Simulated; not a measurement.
## Gradients around a point defect in ZnS with Cd replacing Zn

Defect: Cd replacing Zn, neutral cell, 54 atoms; a supercell of ZnS (zinc blende type, F-43m) built from a COD entry, with the ions relaxed around the defect (PBE).

```cif
data_Zn26CdS27
_symmetry_space_group_name_H-M 'F-43m'
_symmetry_Int_Tables_number 216
_cell_length_a 16.2435
_cell_length_b 16.2435
_cell_length_c 16.2435
_cell_angle_alpha 90.000
_cell_angle_beta 90.000
_cell_angle_gamma 90.000
loop_
_atom_site_label
_atom_site_type_symbol
_atom_site_symmetry_multiplicity
_atom_site_Wyckoff_symbol
_atom_site_fract_x
_atom_site_fract_y
_atom_site_fract_z
Cd Cd 4 a 0.0000 0.0000 0.0000
Zn2 Zn 48 h 0.1679 0.0003 0.1679
Zn5 Zn 16 e 0.3334 0.8334 0.1666
Zn9 Zn 16 e 0.6667 0.6667 0.3333
Zn15 Zn 24 f 0.5000 0.6667 0.5000
S28 S 16 e 0.0886 0.9114 0.0886
S29 S 24 g 0.2500 0.9163 0.2500
S33 S 48 h 0.5834 0.7500 0.4166
S41 S 16 e 0.4167 0.5833 0.4167
S54 S 4 c 0.7500 0.2500 0.7500
```

One atom of each set is listed; the run and its k-mesh use a cell of 54 atoms with edges of 11.49, 11.49, 11.49 Å.

Level of theory: DFT, PBE, plane waves and PAW (field gradients read without the response of the frozen cores, which leaves them typically 4 to 6 % off), scalar-relativistic, 420 eV cutoff, Γ-centred 3×3×3 k-points, Fermi–Dirac smearing 0.01 eV.

Conventions: |V_zz| ≥ |V_yy| ≥ |V_xx|, η = (V_xx − V_yy)/V_zz, C_Q = eQV_zz/h.

Moments used: Q(33S) = -69.40 mb; Q(67Zn) = 122.0 mb. A dash for C_Q marks nuclei without such a moment.

Problem. List the sites by distance from the defect with their parameters.

Solution. The run is not spin-polarised.

| site | atoms alike | distance (Å) | to the next image (Å) | V_zz (10²¹ V/m²) | η | C_Q (MHz) |
| --- | --- | --- | --- | --- | --- | --- |
| Cd | 1 | 0.00 | 11.49 | 0.00 | – | – |
| S28 | 4 | 2.49 | 9.56 | -1.24 | 0.00 | 2.07 |
| Zn2 | 12 | 3.86 | 7.63 | -0.54 | 0.55 | -1.60 |
| S33 | 12 | 4.49 | 8.01 | -0.12 | 0.32 | 0.196 |
| Zn15 | 6 | 5.41 | 8.56 | -0.007 | 0.22 | -0.021 |
| S29 | 6 | 5.90 | 5.90 | -0.90 | 0.17 | 1.51 |
| Zn5 | 4 | 6.63 | 6.63 | 0.019 | 0.00 | 0.057 |
| S41 | 4 | 7.03 | 7.03 | -0.040 | 0.00 | 0.066 |

The nearest sites are listed, then the nearest (where missing) and the farthest of each element: 8 of 10 sites, with |V_zz| up to 0.046 on the others.

In the pure host every site is cubic and has no gradient, so all of these come from the defect and its images; values under about 0.05 can also be noise of the relaxation.

The impurity has 4 S at 2.49 Å.

The defect repeats with the cell of 54 atoms, so it feels its images. S29, Zn5 and S41 lie about as near to a second image as to the first, so V_zz and η there (zeros too) aren't those beside a lone defect. The relaxation keeps the site symmetry -43m of the start, so the impurity can't leave its site; a start off the site could end lower. Without spin–orbit coupling (the program notes it for Cd) the gradients can shift by some per cent, and by up to a factor of two, as the program warns.

Cost: the run behind this (54 atoms in its input) took 58 s (wall time) on 4 threads of AMD EPYC 9R45 (Zen 5), with a peak memory of 6.4 GiB. Command: `dft run input.yaml --threads 4 --pin off --max-ram 8192MiB --backend cpu --events-out ev --progress --plain --runs-dir out`. The machine was shared with other jobs. The program was a development build.
